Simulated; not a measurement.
AlAs, 4 atoms in the cell. The structure is hexagonal, space group P6_3mc (No. 186). The conventional cell has a = 4.002 Å, b = 4.002 Å, c = 6.578 Å, α = 90.00°, β = 90.00°, γ = 120.00°. As (site symmetry 3m) is surrounded by 4 Al at 2.45 to 2.46 Å. Al (site symmetry 3m) has 4 As at 2.45 to 2.46 Å as nearest neighbours. Measurements of this composition are mostly on another form, of space group No. 216.

- Program: an electronic-structure code
- Task: band structure
- Functional: PBE0
- Potentials or basis: built-in PAW
- Cutoff: 420 eV (not typed: the program's choice for these potentials)
- k mesh: 6 × 6 × 4
- Occupations: fermi-dirac, width 0.05 eV
- Spin: no spin polarisation
- Path: [["G", "M", "K", "G", "A", "L", "H", "A"], ["L", "M"], ["K", "H"]]
- Points for each segment of the path: 4

Hardware: 1 × NVIDIA H100 80GB HBM3 with 2 threads of AMD EPYC 7R13 Processor (Zen 3), with other jobs on the host.

Problem. How long does it take, and how much memory?

Solution. It took 74 s on 1 × NVIDIA H100 80GB HBM3 with 2 threads of AMD EPYC 7R13 Processor (Zen 3), on a shared host, peak memory 2.9 GiB. Counts: scf iterations 15, plane waves 1785, k points 21, bands 28.
